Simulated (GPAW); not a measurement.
**GdS in GPAW: convergence with plane-wave cutoff (eV)**

GdS:

```
Gd S
1.0
     0.00000    2.79560    2.79560
     2.79560    0.00000    2.79560
     2.79560    2.79560    0.00000
Gd S
1 1
Direct
  0.00000 0.00000 0.00000
  0.50000 0.50000 0.50000
```

The cell comes from a database or a generator and needn't be the stable form of this composition.

```yaml
Program: GPAW 26.7.0
Task: convergence study
Functional: PBE
Potentials_or_basis: GPAW PAW data sets (gpaw-data 1.2.1)
Cutoff: 300 eV
Basis: pw
k_mesh: 6 × 6 × 6
Occupations: fermi-dirac, width 0.05 eV
Spin: collinear spin, ferromagnetic start
Starting_moments: "[7.0, 0.0] μB"
```

These are the settings of the first run; the series varies plane-wave cutoff (eV), with any setting tied to it.

Hardware: 1 thread of Arm Neoverse V1, on a shared host.

Problem. The values tried are 300, 350, 400, 500, 600, 700, 800, 1000, 1200, loosest first. From which on does the pressure stay within 0.1 GPa of the tightest run that finished?

Solution. From 800 on.

```
plane-wave cutoff (eV)  energy less the tightest run, at zero smearing (meV/atom)  pressure (GPa)  SCF cycles  CPU time (s)  peak memory (GiB)
                   300                                                     178.25           -0.50          18            21               0.15
                   350                                                     137.17           -1.08          19            33               0.16
                   400                                                      83.61           -1.28          19            31               0.17
                   500                                                      23.75            0.34          19            47               0.17
                   600                                                      17.69            0.63          19            57               0.19
                   700                                                       9.25            0.49          19            57               0.21
                   800                                                       3.85            0.71          19            82               0.22
                  1000                                                       1.62            0.72          19           110               0.26
                  1200                                                       0.00            0.79          19           100               0.29
```

Not settled before the last step: the energy (to 1 meV/atom). The tightest run that finished is the yardstick and may itself not be fully converged.

Caveat, for the tightest run too: one-centre terms of the f shell are cut off; a cell with one magnetic atom can't hold antiferromagnetic order, which such compounds often take. The state reached can hang on the start; a lower one may exist.
